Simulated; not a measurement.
Input and command of a plane-wave DFT calculation:

```yaml
crystal:
  lattice:
    - [0.0, 3.7908, 3.2292]
    - [3.7908, 0.0, 3.2292]
    - [3.7908, 3.7908, 0.0]
  atoms:
    - { symbol: Cs, position: [0.0, 0.0, 0.0] }
    - { symbol: Cl, position: [0.5, 0.5, 0.5] }
basis:
  ecutwfc: 500
kpoints:
  mp_grid: { grid: [6, 6, 6] }
hamiltonian:
  xc: r2scan
scf:
  occupations: { method: gaussian, width: 0.05 }
output:
  forces: true
  stress: true
  eigenvalues: true
```

```bash
dft run input.yaml --threads 1 --pin off --max-ram 2560MiB --backend cpu --events-out ev --progress --plain --runs-dir out
```

Processor: Arm Neoverse V1, 1 thread, on a host shared with other jobs.

**Question.** Estimate time, memory and problem size.

**Answer.** About 6.3 s on 1 thread of Arm Neoverse V1, on a shared host, peak memory 0.63 GiB. It solves 12 bands at 30 k points (the mesh reduced by symmetry) with about 2355 plane waves, in 6 SCF iterations.
